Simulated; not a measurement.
TlCrTe2: energy against the spiral's wave vector, calculated with an electronic-structure code

Space group P-3m1 (No. 164), 4 atoms in the cell of the first input below: a = 4.109 Å, b = 4.109 Å, c = 7.951 Å, α = 90.00°, β = 90.00°, γ = 120.00°.

The structure comes from the Materials Project database of computed cells (whether it is a measured phase wasn't checked), with its volume kept and shape and atoms relaxed; such computed volumes mostly lie a few per cent over measured ones, and more in layered crystals (pressure 0.2 GPa with this functional, without spin–orbit coupling). Functional: PBE.

Each state is solved self-consistently from atoms in the crystal's own cell, by the generalised Bloch theorem and without spin–orbit coupling. One of the inputs (q = (0.500, 0.000, 0.000)); the others differ in the wave vector alone:

```yaml
crystal:
  lattice:
    - [4.1092172272, 0.0, 0.0]
    - [-2.0546086136, 3.5586865084, 0.0]
    - [0.0, 0.0, 7.9512680719]
  atoms:
    - { symbol: Cr, position: [0.0, 0.0, 0.5], spin: 3.39, spin_axis: [1.0, 0.0, 0.0] }
    - { symbol: Te, position: [0.6666666667, 0.3333333333, 0.6803691504] }
    - { symbol: Te, position: [0.3333333333, 0.6666666667, 0.3196308496] }
    - { symbol: Tl, position: [0.0, 0.0, 0.0] }
basis:
  ecutwfc: 420
  ecutrho_ratio: 4
kpoints:
  mp_grid: { grid: [10, 10, 4] }
hamiltonian:
  xc: pbe
scf:
  occupations: { method: gaussian, width: 0.05 }
output:
  forces: true
  stress: false
  eigenvalues: true
  populations: true
magnetization:
  noncollinear: true
  spin_orbit: false
  spin_spiral: { q: [0.5, 0.0, 0.0] }
```

```bash
dft run input.yaml --threads 4 --pin off --max-ram 9216MiB --backend cpu --events-out ev --progress --plain --runs-dir out
```

Time: 2.4 min on 4 threads of Arm Neoverse V2, on a shared host, peak memory 1.9 GiB.

Task: Rank these by energy, lowest first (extrapolated to zero smearing, counted from the spiral at q = 0, meV per cell).
A. q = (0.000, 0.000, 0.250)
B. q = (0.500, 0.000, 0.000)
C. q = (0.000, 0.000, 0.000)
D. q = (0.167, 0.167, 0.000)
E. q = (0.333, 0.333, 0.000)
F. q = (0.000, 0.000, 0.500)
G. q = (0.250, 0.000, 0.000)

Result: A (-1.91), C (0.00), F (2.23), G (28.28), D (37.02), B (62.14), E (71.46).

```json
{"order": "q = (0.000, 0.000, 0.000)", "meV per cell": "0.00", "largest spin moment, Gaussian weights (μB)": "2.83"}
{"order": "q = (0.500, 0.000, 0.000)", "meV per cell": "62.14", "largest spin moment, Gaussian weights (μB)": "2.74"}
{"order": "q = (0.333, 0.333, 0.000)", "meV per cell": "71.46", "largest spin moment, Gaussian weights (μB)": "2.72"}
{"order": "q = (0.000, 0.000, 0.500)", "meV per cell": "2.23", "largest spin moment, Gaussian weights (μB)": "2.84"}
{"order": "q = (0.250, 0.000, 0.000)", "meV per cell": "28.28", "largest spin moment, Gaussian weights (μB)": "2.78"}
{"order": "q = (0.167, 0.167, 0.000)", "meV per cell": "37.02", "largest spin moment, Gaussian weights (μB)": "2.77"}
{"order": "q = (0.000, 0.000, 0.250)", "meV per cell": "-1.91", "largest spin moment, Gaussian weights (μB)": "2.84"}
```

The spin moment changes by 4 % over these states. Differences under a few meV may lie within the mesh error, so those places of the ranking aren't settled. 2 further states did not converge in the time given: q = (0.125, 0.000, 0.000), q = (0.375, 0.000, 0.000).

Caveats: each run may end in a state that is not the lowest; only the orders listed are compared, and the order found in nature may be another, or none; the ferromagnetic state is metallic at this level, and the k-mesh was not tested; without a Hubbard U the functional can make an insulator metallic, should this be one.

The in-plane and out-of-plane spirals differ sharply in cost. Turning neighbouring spins within a CrTe2 layer raises the energy by 28.28 to 71.46 meV per cell, whereas turning successive layers against each other changes it by only about 2 meV. This supports ferromagnetic layers among the orders compared, but not a particular stacking of them, nor a real preference for the spiral along c.

The four in-plane energies rise in the order expected for a triangular lattice with dominant ferromagnetic nearest-neighbour exchange, and the nearly constant moment fits this local-moment picture. For Cr(III), with a half-filled t2g shell, the likely source is near-right-angle Cr–Te–Cr superexchange involving the empty eg orbitals, which outweighs the antiferromagnetic direct t2g–t2g overlap across the long Cr–Cr contact. Carriers in the metallic state may add to the ferromagnetic coupling, and these energies don't separate the two contributions. Between layers, exchange must pass through Te and Tl, which explains its weakness. The preferred spin direction relative to the layers remains undetermined without spin–orbit coupling.
